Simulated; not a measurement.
# WO3 under changes of volume

One of the cells (13.785 Å³/atom); the others are scaled copies at fixed shape and fractional positions:

```
CELL_PARAMETERS angstrom
3.80620 0.00000 0.00000
0.00000 3.80620 0.00000
0.00000 0.00000 3.80620
ATOMIC_POSITIONS crystal
W 0.00000 0.00000 0.00000
O 0.50000 0.00000 0.00000
O 0.00000 0.50000 0.00000
O 0.00000 0.00000 0.50000
```

The cell comes from a database or a generator and needn't be the stable form of this composition.

- Program: an electronic-structure code
- Functional: PBEsol
- Potentials or basis: built-in PAW
- Cutoff: 420 eV (not typed: the program's choice for these potentials)
- k mesh: 7 × 7 × 7
- Occupations: fermi-dirac, width 0.05 eV
- Spin: no spin polarisation

| volume (Å³/atom) | energy over the lowest point (meV/atom) | pressure (GPa) | gap on the mesh (eV) |
| --- | --- | --- | --- |
| 12.958 | 34.97 | 15.8 | 0.72 |
| 13.234 | 13.43 | 9.5 | 0.69 |
| 13.510 | ? | ? | ? |
| 13.785 | 0.00 | -1.3 | 0.64 |
| 14.061 | 6.31 | -5.9 | 0.61 |
| 14.337 | 20.03 | -10.0 | 0.58 |
| 14.612 | 40.41 | -13.6 | 0.56 |

**Question.** What does the run at 13.510 Å³/atom give?

**Answer.** Energy over the lowest point 2.03 meV/atom; pressure 3.8 GPa; gap on the mesh 0.66 eV.

Worked out: A Birch-Murnaghan fit of order 3 (a polynomial in V^(-2/3)) to the other rows has its minimum at 13.71 Å³/atom with B0 = V·E''(V) = 247 GPa and B' = 4.2. It gives 2.10 meV/atom at 13.510 Å³/atom, against the run's 2.03, and -dE/dV = 3.8 GPa, against 3.8. A straight line through the other rows of the gap, of slope -1.34 eV per unit of ln V, gives 0.66 eV, against the run's 0.66.

Energies are extrapolated to zero smearing.

Caveats: odd divisions of the mesh miss points on the zone boundary, where band edges often lie, so the gap on the mesh can be too wide; spin-orbit coupling is left out, which moves the levels of the heavy elements; the PAW data sets come from PBE, with cores solved anew for the run's functional, which leaves a small shift of forces and pressure.

A mesh can miss the band edges.

Timing: 7 timed runs behind this (PBEsol single point; inputs of 4 atoms) took 3.4 to 5.9 s of wall time each (median 4.2 s), on 2 threads of Intel Xeon at 2.5 GHz (Skylake/Cascade Lake). Launch command: `dft run input.yaml --threads 2 --pin off --max-ram 5632MiB --backend cpu --events-out ev --progress --plain --runs-dir out`. The hosts were shared, so the times are rough. The program was a development build.
